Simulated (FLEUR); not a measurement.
# Al2Ag3 in FLEUR: single point with PBE

Aim: the single point of Al2Ag3 with PBE.

All numbers are computed with FLEUR MaX-R8.1 (later development tree); they aren't measurements. Logs are shortened: lines on timing, memory, paths and dates and some standing lists are left out, and cuts for length are marked.

### 1 The undisturbed slab

The cell holds a slab with vacuum, 5 atoms: a = 2.926 Å, b = 2.926 Å, c = 23.855 Å, α = 90.00°, β = 90.00°, γ = 120.00°.

### 2 Single point, PBE (the (0 0 1) slab of AlAg, cut from the database cell, not relaxed)

The input, inp.xml:

```xml
<?xml version="1.0" encoding="UTF-8" standalone="no"?>
<fleurInput fleurInputVersion="0.39">
   <comment>
      Al2Ag3                                                                                              
   </comment>
   <calculationSetup>
      <cutoffs Kmax="4.8" Gmax="14.9" GmaxXC="14.9" numbands="0"/>
      <scfLoop itmax="90" minDistance="0.0001" maxIterBroyd="40" imix="Anderson" alpha="0.05" precondParam="0.0" spinf="2.0" sdNocoIR="T"/>
      <coreElectrons ctail="T" frcor="F" kcrel="0" coretail_lmax="0"/>
      <xcFunctional name="pbe" relativisticCorrections="F"/>
      <magnetism jspins="1"/>
      <soc l_soc="F" theta="0.0" phi="0.0" spav="F"/>
      <expertModes spex="0" secvar="F"/>
      <geometryOptimization l_f="T" forcealpha="1.0" forcemix="BFGS" epsdisp="0.0005" epsforce="0.0002"/>
      <ldaU l_linMix="F" mixParam="0.05" spinf="1.0"/>
   </calculationSetup>
   <cell>
      <bzIntegration valenceElectrons="79.0" mode="hist" fermiSmearingEnergy="0.00183747">
         <kPointListSelection listName="default-1"/>
         <!-- k-points included here -->
         <xi:include xmlns:xi="http://www.w3.org/2001/XInclude" href="kpts.xml"> </xi:include>
      </bzIntegration>
      <!-- symmetry operations included here -->
      <xi:include xmlns:xi="http://www.w3.org/2001/XInclude" href="sym.xml"> </xi:include>
      <filmLattice scale="1.0" dVac="22.53" dTilda="25.03">
         <bravaisMatrixFilm>
            <row-1>    5.5300691187484059     0.0000000000000000</row-1>
            <row-2>   -2.7650345593742029     4.7891803415736849</row-2>
         </bravaisMatrixFilm>
         <vacuumEnergyParameters vacuum="1" spinUp="-.25" spinDown="-.25"/>
      </filmLattice>
   </cell>
   <atomSpecies>
[... 16 lines left out ...]
         <mtSphere radius="2.04" gridPoints="675" logIncrement="0.017"/>
         <atomicCutoffs lmax="8" lnonsphr="8"/>
         <electronConfig flipSpins="F">
            <coreConfig>(1s1/2)</coreConfig>
            <valenceConfig>(2s1/2) (2p1/2) (2p3/2) (3s1/2) (3p1/2) (3p3/2)</valenceConfig>
            <stateOccupation state="(3p1/2)" spinUp="0.166667" spinDown="0.166667"/>
            <stateOccupation state="(3p3/2)" spinUp="0.333333" spinDown="0.333333"/>
         </electronConfig>
         <energyParameters s="3" p="3" d="3" f="4"/>
         <lo type="SCLO" l="0" n="2" eDeriv="0"/>
         <lo type="SCLO" l="1" n="2" eDeriv="0"/>
         <lo type="SCLO" l="2" n="3" eDeriv="2"/>
         <lo type="SCLO" l="3" n="4" eDeriv="2"/>
      </species>
   </atomSpecies>
   <atomGroups>
      <atomGroup species="Silver (Ag)">
         <filmPos label="                   1">-1.000/3.000 1.000/3.000 -8.3669597383</filmPos>
         <filmPos label="                   5">-1.000/3.000 1.000/3.000 8.3669597834</filmPos>
         <force calculate="T" relaxXYZ="TTT"/>
      </atomGroup>
      <atomGroup species="Aluminum (Al)">
         <filmPos label="                   2">.0000000000 .0000000000 -4.1834798579</filmPos>
         <filmPos label="                   4">.0000000000 .0000000000 4.1834799030</filmPos>
         <force calculate="T" relaxXYZ="TTT"/>
      </atomGroup>
      <atomGroup species="Silver (Ag)">
         <filmPos label="                   3">-1.000/3.000 1.000/3.000 .0000000225</filmPos>
         <force calculate="T" relaxXYZ="TTT"/>
      </atomGroup>
   </atomGroups>
   <output dos="F" band="F" slice="F">
      <checks vchk="F" cdinf="F"/>
      <bandDOS minEnergy="-.5*Htr" maxEnergy="0.5*Htr" sigma="0.015" storeEVData="T"/>
      <vacuumDOS vacdos="F" integ="F" star="F" nstars="0" locx1="0.0" locy1="0.0" locx2="0.0" locy2="0.0" nstm="0" tworkf="0.0"/>
      <unfoldingBand unfoldBand="F" supercellX="1" supercellY="1" supercellZ="1"/>
      <plotting iplot="0" polar="F">
         <plot TwoD="T" vec1="  1.0  0.0  0.0" vec2="  0.0  1.0  0.0" vec3="  0.0  0.0  1.0" zero="  0.0  0.0 -0.5" file="plot"/>
      </plotting>
      <chargeDensitySlicing numkpt="0" minEigenval="0.0" maxEigenval="0.0" nnne="0" pallst="F"/>
      <specialOutput eonly="F"/>
      <moessbauerParams electricFieldGradient="T" isomerShift="T" coreHyperfine="T" valenceHyperfine="T"/>
      <magneticCircularDichroism mcd="F" energyLo="-10.0" energyUp="0.0"/>
   </output>
  <!-- We include the file relax.xml here to enable relaxations (see documentation) -->
  <xi:include xmlns:xi="http://www.w3.org/2001/XInclude" href="relax.xml"> <xi:fallback/> </xi:include>
</fleurInput>
```

The input, crystal.txt:

```
Al2Ag3
&input film=T /
2.9263865524  0.0000000000  0.0000000000
-1.4631932762  2.5343250957  0.0000000000
0.0000000000  0.0000000000  23.8552088600
1.8897261246
1.0 1.0 1.0

5
47 0.6666666700  0.3333333400  -8.3669597383
13 0.0000000000  0.0000000000  -4.1834798579
47 0.6666666700  0.3333333400  0.0000000225
13 0.0000000000  0.0000000000  4.1834799030
47 0.6666666700  0.3333333400  8.3669597834

&kpt div1=10 div2=10 div3=1 gamma=T /
```

Potentials or basis: all-electron, FLAPW.

Run with:

```
$ inpgen -f crystal.txt -profile fastHighL
$ # inp.xml edited to the form shown
$ mpirun -n 4 fleur_MPI -pe_per_kpt 1
```

What it wrote:

```text
Welcome to FLEUR        (www.flapw.de)
      MaX-Release 8.1          (www.max-centre.eu)

 ========== k-point set info ==========
 Selected k-point list: default-1
 k-point list type: mesh
 10 x 10 x 1
 Number of k points: 14

 ------------Calculation Setup---------------------------
 Number of MPI-tasks      :            4
 Number of PE/node        :            4
 Number of OMP-threads    :            1
 Using exactly            1  PE per kpt
 Using exactly            1  PE per kpt
 Using exactly            1  PE per kpt
 Using exactly            1  PE per kpt
 k-points in parallel     :            4
 pe's per k-point         :            1
 No of k-point loops      :            3
 Info/Warning             : your k-point parallelism is not fully load-balanced
 Eigenvalue solver        :       lapack
 Number of basis functions:         1444
 Approximate size of matrices (H+S) per k-point:         0.062 GB
 --------------------------------------------------------
 Iteration:     1   Distance:      13.43049883 me/bohr^3
 Iteration:     2   Distance:      10.38417232 me/bohr^3
 Iteration:     3   Distance:       5.74117147 me/bohr^3
 Iteration:     4   Distance:       3.76012203 me/bohr^3
 Iteration:     5   Distance:       3.08498463 me/bohr^3
 Iteration:     6   Distance:       1.80067633 me/bohr^3
 Iteration:     7   Distance:       0.81367196 me/bohr^3
 Iteration:     8   Distance:       0.46671992 me/bohr^3
 Iteration:     9   Distance:       0.23815574 me/bohr^3
 Iteration:    10   Distance:       0.13303784 me/bohr^3
 Iteration:    11   Distance:       0.05072464 me/bohr^3
 Iteration:    12   Distance:       0.03198062 me/bohr^3
 Iteration:    13   Distance:       0.01360992 me/bohr^3
 Iteration:    14   Distance:       0.01801390 me/bohr^3
 Iteration:    15   Distance:       0.00140983 me/bohr^3
 Iteration:    16   Distance:       0.00138014 me/bohr^3
 Iteration:    17   Distance:       0.00023526 me/bohr^3
 Iteration:    18   Distance:       0.00006870 me/bohr^3

 Reset of history

 ********************************************************************
 Run finished successfully
 Stop message:
   Structural relaxation: new displacements generated
 ********************************************************************
```

Run time: 4.1 min. Hardware: 4 MPI ranks of Arm Neoverse V1, shared host.

Results:

```
Free energy                                           : -447288.5300 eV
Largest force                                         : 0.227 eV/Å
Band gap on the k mesh                                : none (metal or under the smearing width)
Valence electrons inside the program's atomic spheres : Ag 17.72, 17.83; Al 8.90 (radii Ag 2.5, Al 2.04 bohr)
Work function of the upper face                       : 4.62 eV
Work function of the lower face                       : 4.62 eV
```

Forces in eV/Å, atoms in the order of the input:
```
Ag   0.000  0.000  0.055
Al   0.000  0.000 -0.227
Ag   0.000  0.000  0.000
Al   0.000  0.000  0.227
Ag   0.000  0.000 -0.055
```

Core levels (eV from the Fermi level):
```tsv
atom	levels
1 Ag	1s1/2 -25313.1, 2s1/2 -3723.8, 2p1/2 -3460.3, 2p3/2 -3284.9, 3s1/2 -680.5, 3p1/2 -575.7, 3p3/2 -544.7, 3d3/2 -359.2, 3d5/2 -353.0
2 Al	1s1/2 -1506.6
3 Ag	1s1/2 -25313.9, 2s1/2 -3724.6, 2p1/2 -3461.0, 2p3/2 -3285.7, 3s1/2 -681.3, 3p1/2 -576.5, 3p3/2 -545.5, 3d3/2 -360.0, 3d5/2 -353.8
4 Al	1s1/2 -1506.6
5 Ag	1s1/2 -25313.1, 2s1/2 -3723.8, 2p1/2 -3460.3, 2p3/2 -3284.9, 3s1/2 -680.5, 3p1/2 -575.7, 3p3/2 -544.7, 3d3/2 -359.2, 3d5/2 -353.0
```
